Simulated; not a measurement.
LaNiO3 under changes of volume

One of the cells (11.253 Å³/atom); the others are scaled copies at fixed shape and fractional positions:

```
CELL_PARAMETERS angstrom
2.72680 1.57432 4.36873
-2.72680 1.57432 4.36873
0.00000 -3.14864 4.36873
ATOMIC_POSITIONS crystal
La 0.75000 0.75000 0.75000
La 0.25000 0.25000 0.25000
Ni 0.50000 0.50000 0.50000
Ni 0.00000 0.00000 0.00000
O 0.29670 0.75000 0.20330
O 0.75000 0.20330 0.29670
O 0.20330 0.29670 0.75000
O 0.70330 0.25000 0.79670
O 0.25000 0.79670 0.70330
O 0.79670 0.70330 0.25000
```

| Property | Result |
| --- | --- |
| Program | unnamed code |
| Functional | PBE |
| Potentials or basis | built-in PAW |
| Cutoff | 420 eV (not typed: the program's choice for these potentials) |
| k mesh | 6 × 6 × 6 |
| Occupations | fermi-dirac, width 0.05 eV |
| Spin | collinear spin, ferromagnetic start |
| Starting moments | [0.0, 0.0, 1.0, 1.0, 0.0, 0.0, 0.0, 0.0, 0.0, 0.0] μB |

| volume (Å³/atom) | energy over the lowest point (meV/atom) | pressure (GPa) | moment (μB per cell) | largest force (eV/Å) |
| --- | --- | --- | --- | --- |
| 10.577 | ? | ? | ? | ? |
| 10.802 | 19.62 | 11.2 | 0.67 | 0.028 |
| 11.028 | 7.20 | 6.6 | 0.70 | 0.072 |
| 11.253 | 0.90 | 2.5 | 0.72 | 0.113 |
| 11.478 | 0.00 | -1.2 | 0.75 | 0.152 |
| 11.703 | 4.00 | -4.4 | 0.77 | 0.188 |
| 11.928 | 12.41 | -7.4 | 0.80 | 0.222 |

Task: What does the run at 10.577 Å³/atom give?

Result: Energy over the lowest point 38.81 meV/atom; pressure 16.3 GPa; moment 0.65 μB per cell; largest force 0.020 eV/Å.

Worked out: A Birch-Murnaghan fit of order 3 (a polynomial in V^(-2/3)) to the other rows has its minimum at 11.40 Å³/atom with B0 = V·E''(V) = 182 GPa and B' = 4.3 at fixed shape and positions, which overstates the stiffness. It gives 38.69 meV/atom at 10.577 Å³/atom, against the run's 38.81, and -dE/dV = 16.1 GPa, against 16.3. A straight line through the other rows of the moment, of slope 0.113 μB per Å³/atom, extrapolates to 0.65 μB, against the run's 0.65.

Energies are extrapolated to zero smearing.

Timing: 7 timed runs behind this (PBE single point; inputs of 10 atoms) took 13 to 16 s of wall time each (median 15 s), on 4 threads of Arm Neoverse V1. Launch command: `dft run input.yaml --threads 4 --pin off --max-ram 11264MiB --backend cpu --events-out ev --progress --plain --runs-dir out`. The hosts were shared with other jobs. The program was a development build.
